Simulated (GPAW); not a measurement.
# LaBi (Fm-3m) in GPAW: notebook, part 3 of 4

GPAW 26.7.0. Earlier steps stand in the parts before.

## (4) Equation of state, LDA

Contents of run.py:

```python
import spglib
from ase import Atoms
from ase.eos import EquationOfState
from ase.io import Trajectory, read
from ase.units import GPa
from gpaw import GPAW, PW

atoms = read('LaBi.cif')
cell, positions, numbers = spglib.find_primitive(
    (atoms.cell[:], atoms.get_scaled_positions(), atoms.numbers), symprec=1e-4)
atoms = Atoms(numbers, cell=cell, scaled_positions=positions, pbc=True)

traj = Trajectory('eos.traj', 'w')
volumes, energies = [], []
for x in [0.94, 0.96, 0.98, 1.0, 1.02, 1.04, 1.06]:
    a = atoms.copy()
    a.set_cell(atoms.cell * x**(1 / 3), scale_atoms=True)
    calc = GPAW(mode=PW(800),
                xc='LDA',
                kpts={'size': (6, 6, 6), 'gamma': True},
                occupations={'name': 'fermi-dirac', 'width': 0.05},
                nbands=27,
                convergence={'density': 1e-05, 'energy': 1e-05},
                maxiter=150,
                txt=f'eos-{x:.2f}.txt')
    a.calc = calc
    energies.append(a.get_potential_energy(force_consistent=True))
    volumes.append(a.get_volume())
    p = -a.get_stress()[:3].mean() / GPa
    calc.write(f'eos-{x:.2f}.gpw')
    traj.write(a)
    print(f'{x:.2f} {volumes[-1]:10.4f} A^3 {energies[-1]:14.6f} eV {p:9.3f} GPa', flush=True)

v0, e0, B = EquationOfState(volumes, energies, eos='birchmurnaghan').fit()
print(f'V0 = {v0:.4f} A^3, E0 = {e0:.6f} eV, B0 = {B / GPa:.2f} GPa')
```

Contents of LaBi.cif:

```cif
data_LaBi
_cell_length_a 6.56500000
_cell_length_b 6.56500000
_cell_length_c 6.56500000
_cell_angle_alpha 90.00000000
_cell_angle_beta 90.00000000
_cell_angle_gamma 90.00000000
_space_group_name_H-M_alt 'Fm-3m'
_space_group_name_Hall '-F 4 2 3'
_space_group_IT_number 225
loop_
_space_group_symop_operation_xyz
'x,y,z'
'-x,-y,-z'
'-y,x,z'
'y,-x,-z'
'-x,-y,z'
'x,y,-z'
'y,-x,z'
'-y,x,-z'
'x,-y,-z'
'-x,y,z'
'-y,-x,-z'
'y,x,z'
'-x,y,-z'
'x,-y,z'
'y,x,-z'
'-y,-x,z'
'z,x,y'
'-z,-x,-y'
'z,-y,x'
'-z,y,-x'
'z,-x,-y'
'-z,x,y'
'z,y,-x'
'-z,-y,x'
'-z,x,-y'
'z,-x,y'
'-z,-y,-x'
'z,y,x'
'-z,-x,y'
'z,x,-y'
'-z,y,x'
'z,-y,-x'
'y,z,x'
'-y,-z,-x'
'x,z,-y'
'-x,-z,y'
'-y,z,-x'
'y,-z,x'
'-x,z,y'
'x,-z,-y'
'-y,-z,x'
'y,z,-x'
'-x,-z,-y'
'x,z,y'
'y,-z,-x'
'-y,z,x'
'x,-z,y'
'-x,z,-y'
'x,y+1/2,z+1/2'
'-x,-y+1/2,-z+1/2'
'-y,x+1/2,z+1/2'
[... 62 lines left out ...]
'-z+1/2,-x,-y+1/2'
'z+1/2,-y,x+1/2'
'-z+1/2,y,-x+1/2'
'z+1/2,-x,-y+1/2'
'-z+1/2,x,y+1/2'
'z+1/2,y,-x+1/2'
'-z+1/2,-y,x+1/2'
'-z+1/2,x,-y+1/2'
'z+1/2,-x,y+1/2'
'-z+1/2,-y,-x+1/2'
'z+1/2,y,x+1/2'
'-z+1/2,-x,y+1/2'
'z+1/2,x,-y+1/2'
'-z+1/2,y,x+1/2'
'z+1/2,-y,-x+1/2'
'y+1/2,z,x+1/2'
'-y+1/2,-z,-x+1/2'
'x+1/2,z,-y+1/2'
'-x+1/2,-z,y+1/2'
'-y+1/2,z,-x+1/2'
'y+1/2,-z,x+1/2'
'-x+1/2,z,y+1/2'
'x+1/2,-z,-y+1/2'
'-y+1/2,-z,x+1/2'
'y+1/2,z,-x+1/2'
'-x+1/2,-z,-y+1/2'
'x+1/2,z,y+1/2'
'y+1/2,-z,-x+1/2'
'-y+1/2,z,x+1/2'
'x+1/2,-z,y+1/2'
'-x+1/2,z,-y+1/2'
'x+1/2,y+1/2,z'
'-x+1/2,-y+1/2,-z'
'-y+1/2,x+1/2,z'
'y+1/2,-x+1/2,-z'
'-x+1/2,-y+1/2,z'
'x+1/2,y+1/2,-z'
'y+1/2,-x+1/2,z'
'-y+1/2,x+1/2,-z'
'x+1/2,-y+1/2,-z'
'-x+1/2,y+1/2,z'
'-y+1/2,-x+1/2,-z'
'y+1/2,x+1/2,z'
'-x+1/2,y+1/2,-z'
'x+1/2,-y+1/2,z'
'y+1/2,x+1/2,-z'
'-y+1/2,-x+1/2,z'
'z+1/2,x+1/2,y'
'-z+1/2,-x+1/2,-y'
'z+1/2,-y+1/2,x'
'-z+1/2,y+1/2,-x'
'z+1/2,-x+1/2,-y'
'-z+1/2,x+1/2,y'
'z+1/2,y+1/2,-x'
'-z+1/2,-y+1/2,x'
'-z+1/2,x+1/2,-y'
'z+1/2,-x+1/2,y'
'-z+1/2,-y+1/2,-x'
'z+1/2,y+1/2,x'
'-z+1/2,-x+1/2,y'
'z+1/2,x+1/2,-y'
'-z+1/2,y+1/2,x'
'z+1/2,-y+1/2,-x'
'y+1/2,z+1/2,x'
'-y+1/2,-z+1/2,-x'
'x+1/2,z+1/2,-y'
'-x+1/2,-z+1/2,y'
'-y+1/2,z+1/2,-x'
'y+1/2,-z+1/2,x'
'-x+1/2,z+1/2,y'
'x+1/2,-z+1/2,-y'
'-y+1/2,-z+1/2,x'
'y+1/2,z+1/2,-x'
'-x+1/2,-z+1/2,-y'
'x+1/2,z+1/2,y'
'y+1/2,-z+1/2,-x'
'-y+1/2,z+1/2,x'
'x+1/2,-z+1/2,y'
'-x+1/2,z+1/2,-y'
loop_
_atom_site_label
_atom_site_type_symbol
_atom_site_symmetry_multiplicity
_atom_site_Wyckoff_symbol
_atom_site_fract_x
_atom_site_fract_y
_atom_site_fract_z
_atom_site_occupancy
Bi1 Bi 4 b 0.5000000000 0.0000000000 0.0000000000 1
La1 La 4 a 0.0000000000 0.0000000000 0.0000000000 1
```

Potentials or basis: the program's PAW data sets (release 1.2.1) made for this functional, pw.

The run is started by

```console
$ OMP_NUM_THREADS=1 python run.py
```

The program printed:

```text
__  _  _
 | _ |_)|_||  |
 |__||  | ||/\| - 26.7.0

Input parameters:
  mode=PW(ecut=800.0),
  convergence={'density': 1e-05, 'energy': 1e-05},
  kpts=MonkhorstPack(size=(6, 6, 6), gamma=True),
  maxiter=150,
  nbands=27,
  occupations=Occupations(name='fermi-dirac', width=0.05),
  xc=XC(name='LDA')

Diagonalizing LCAO Hamiltonian
Converting LCAO to pw mode

                 Bi

       La

Atoms  # Å, Bohr magnetons
|   | symbol |        x |        y |        z |    initial magnetic moments |
|---|--------|----------|----------|----------|-----------------------------|
| 0 |     Bi | 3.215491 | 3.215491 | 3.215491 | ( 0.0000,  0.0000,  0.0000) |
| 1 |     La | 0.000000 | 0.000000 | 0.000000 | ( 0.0000,  0.0000,  0.0000) |

Unit cell  # Å
| periodic |        x |        y |        z |  lengths |    angles |
|----------|----------|----------|----------|----------|-----------|
|      yes | 0.000000 | 3.215491 | 3.215491 | 4.547392 | 60.000000 |
|      yes | 3.215491 | 0.000000 | 3.215491 | 4.547392 | 60.000000 |
|      yes | 3.215491 | 3.215491 | 0.000000 | 4.547392 | 60.000000 |

Number of symmetries: 48
Symmetry operations  # r_c * U_cc + t_c -> r_c
|    | kind |            matrix            |
|----|------|------------------------------|
|  0 |  σ   |  1, 0, 0,  1, 0,-1,  1,-1, 0 |
|  1 |  C2  |  1, 0, 0,  1,-1, 0,  1, 0,-1 |
|  2 |  E   |  1, 0, 0,  0, 1, 0,  0, 0, 1 |
|  3 |  σ   |  1, 0, 0,  0, 0, 1,  0, 1, 0 |
|  4 |  C4  |  1, 0,-1,  1, 0, 0,  1,-1, 0 |
|  5 |  S6  |  1, 0,-1,  1,-1, 0,  1, 0, 0 |
|  6 |  σ   |  1, 0,-1,  0, 1,-1,  0, 0,-1 |
|  7 |  C3  |  1, 0,-1,  0, 0,-1,  0, 1,-1 |
|  8 |  S6  |  1,-1, 0,  1, 0, 0,  1, 0,-1 |
|  9 |  C4  |  1,-1, 0,  1, 0,-1,  1, 0, 0 |
| 10 |  C3  |  1,-1, 0,  0,-1, 1,  0,-1, 0 |
| 11 |  σ   |  1,-1, 0,  0,-1, 0,  0,-1, 1 |
| 12 |  σ   |  0, 1, 0,  1, 0, 0,  0, 0, 1 |
| 13 |  C4  |  0, 1, 0,  0, 1,-1, -1, 1, 0 |
| 14 |  C3  |  0, 1, 0,  0, 0, 1,  1, 0, 0 |
| 15 |  S6  |  0, 1, 0, -1, 1, 0,  0, 1,-1 |
| 16 |  C2  |  0, 1,-1,  1, 0,-1,  0, 0,-1 |
| 17 |  σ   |  0, 1,-1,  0, 1, 0, -1, 1, 0 |
| 18 |  S4  |  0, 1,-1,  0, 0,-1,  1, 0,-1 |
| 19 |  C4  |  0, 1,-1, -1, 1, 0,  0, 1, 0 |
| 20 |  C3  |  0, 0, 1,  1, 0, 0,  0, 1, 0 |
| 21 |  σ   |  0, 0, 1,  0, 1, 0,  1, 0, 0 |
| 22 |  S6  |  0, 0, 1,  0,-1, 1, -1, 0, 1 |
| 23 |  C4  |  0, 0, 1, -1, 0, 1,  0,-1, 1 |
| 24 |  S4  |  0, 0,-1,  1, 0,-1,  0, 1,-1 |
| 25 |  C3  |  0, 0,-1,  0, 1,-1,  1, 0,-1 |
| 26 |  C2  |  0, 0,-1,  0,-1, 0, -1, 0, 0 |
| 27 |  S6  |  0, 0,-1, -1, 0, 0,  0,-1, 0 |
| 28 |  S4  |  0,-1, 1,  1,-1, 0,  0,-1, 0 |
| 29 |  C4  |  0,-1, 1,  0, 0, 1, -1, 0, 1 |
| 30 |  C2  |  0,-1, 1,  0,-1, 0,  1,-1, 0 |
| 31 |  σ   |  0,-1, 1, -1, 0, 1,  0, 0, 1 |
| 32 |  C3  |  0,-1, 0,  1,-1, 0,  0,-1, 1 |
| 33 |  S6  |  0,-1, 0,  0, 0,-1, -1, 0, 0 |
[... 103 lines left out ...]
    |   5s |  2.000 |     -39.071 |    1.164 |
    |   6s |  2.000 |      -3.813 |    1.164 |
    |   5p |  6.000 |     -22.478 |    1.164 |
    |   6p |  0.000 |      -1.412 |    1.164 |
    |   5d |  1.000 |      -3.204 |    1.164 |
    |   4f |  0.000 |      -4.581 |    1.164 |
    |    d |        |      24.008 |    1.164 |
    |    f |        |      22.631 |    1.164 |

    Using partial waves for La as LCAO basis

Reference energy: -815476.970586  # eV

eigensolver:
  PPCG
  Converge bands: occupied
  niter=2

density mixing:
  MSR1-Mixer
  Pratt-step length: 0.05
  Maximum mixing coefficient: 0.75
  Old densities: 10
  SVD Regularization: 0.005
  Good broyden scale: 1.0
  Trust region scale: 1.0
  Backstep threshold: 4.0
  History deletion threshold: 6.0
  Fourier metric: weight=20.0, sigma=0.015

occupation numbers:
  Fermi-Dirac:
    width: 0.0500  # eV

poisson solver:
  ecut: 6400.0  # eV

xc functional:
  name: None

convergence criteria:
- Maximum integral of absolute [dens]ity change: 1e-05 electrons / valence electron
- Maximum [total energy] change in last 3 cyles: 1e-05 eV / valence electron
- Maximum integral of absolute [eigenst]ate change: 4e-08 eV^2 / valence electron
maximum number of iterations: 150

SCF iterations
|iter     | |      energy | eigst |  dens |
|---------|-|-------------|-------|-------|
|iter:   1| |  -13.072931 | -0.37 |       |
|iter:   2| |  -13.051796 | -2.92 | -1.34 |
|iter:   3| |  -12.964663 | -2.45 | -1.37 |
|iter:   4| |  -12.969842 | -3.48 | -2.03 |
|iter:   5| |  -12.971510 | -3.82 | -2.43 |
|iter:   6| |  -12.971813 | -4.64 | -2.99 |
|iter:   7| |  -12.971821 | -5.98 | -4.01 |
|iter:   8| |  -12.971823c| -6.57 | -4.45 |
|iter:   9| |  -12.971822c| -7.68c| -5.06c|

Converged in 9 steps
Energy contributions relative to reference atoms: (reference = -815476.970586)

Energy contributions:
  Kinetic:          31.417229
  Coulomb:         -26.680005
  Zero:             -1.809666
  External:          0.000000
  Xc:              -15.896476
  Entropy:          -0.005809
  Spinorbit:         0.000000
  ----------------------------
  Free energy:     -12.974727
  Extrapolated:    -12.971822

dipole moment: (-40.956886, -40.956886, -40.956886)  # |e|*Ang

Fermi level: 8.063
Eigenvalues  # (at kpt = [0.000, 0.000, 0.000])
| band index |      eig [eV] | occ [0-2] |
|------------|---------------|-----------|
|          0 |       -24.381 |     2.000 |
|        ... |               |           |
|          2 |       -13.660 |     2.000 |
|          3 |       -13.611 |     2.000 |
|          4 |       -13.611 |     2.000 |
|          5 |       -13.611 |     2.000 |
|          6 |        -7.974 |     2.000 |
|          7 |        -7.974 |     2.000 |
[... 8 lines left out ...]
|         16 |        10.041 |     0.000 |
|         17 |        10.308 |     0.000 |
|        ... |               |           |
|         26 |        14.937 |     0.000 |

No gap
No difference between direct/indirect transitions

Stress tensor  # eV/Ang^3
|         x |         y |         z |
|-----------|-----------|-----------|
| -0.012931 | -0.000000 | -0.000000 |
| -0.000000 | -0.012931 | -0.000000 |
| -0.000000 | -0.000000 | -0.012931 |

# Writing to eos-0.94.gpw (mode='')
```

Wall time 2.4 min (1 thread of AMD EPYC 7R43 (Zen 3), shared host); peak memory 0.51 GiB.

Results:

```
Equilibrium volume                      : 34.41 Å³/atom
Bulk modulus                            : 56 GPa
Pressure derivative of the bulk modulus : 4.1
```

Energy against volume, from the lowest point:
| volume (Å³/atom) | energy (meV/atom) |
| --- | --- |
| 33.246 | 7.04 |
| 33.954 | 0.79 |
| 34.661 | 0.00 |
| 35.368 | 4.15 |
| 36.076 | 12.74 |
| 36.783 | 25.32 |
| 37.490 | 41.49 |

Caveat: one-centre terms of the f shell are cut off; spin-orbit coupling is left out, which moves the levels of the heavy elements.

(Continued in part 4 of 4.)
